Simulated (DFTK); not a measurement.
## TaC in DFTK: the effect of functional

Crystal: TaC.

```
CELL_PARAMETERS angstrom
0.00000 2.22300 2.22300
2.22300 0.00000 2.22300
2.22300 2.22300 0.00000
ATOMIC_POSITIONS crystal
Ta 0.00000 0.00000 0.00000
C 0.50000 0.50000 0.50000
```

Alike in all runs:

| Property | Result |
| --- | --- |
| Program | DFTK 0.8.2 |
| Task | single point |
| Potentials or basis | SG15 1.2 (PBE) |
| Cutoff | 1225 eV |
| k mesh | 10 × 10 × 10 |
| Occupations | fermi-dirac, width 0.05 eV |
| Spin | no spin polarisation |

Problem. One run gave: pressure -12.6 GPa. Which functional did it use?
A. AM05
B. RPBE
C. LDA
D. BLYP
E. PBE

Solution. C.

```tsv
functional	pressure (GPa)
LDA	-12.6
PBE	6.4
PBEsol	-2.4
RPBE	13.7
BLYP	13.3
AM05	-3.7
WC	-1.5
```

Caveats: the potentials were made for another functional, which shifts forces and pressure (some runs).

Run times: 7 timed runs behind this (inputs of 2 atoms) took 2.5 to 2.6 min of wall time each (median 2.5 min), on one thread of AMD EPYC 7R32 (Zen 2). The hosts were shared, so the times are rough.
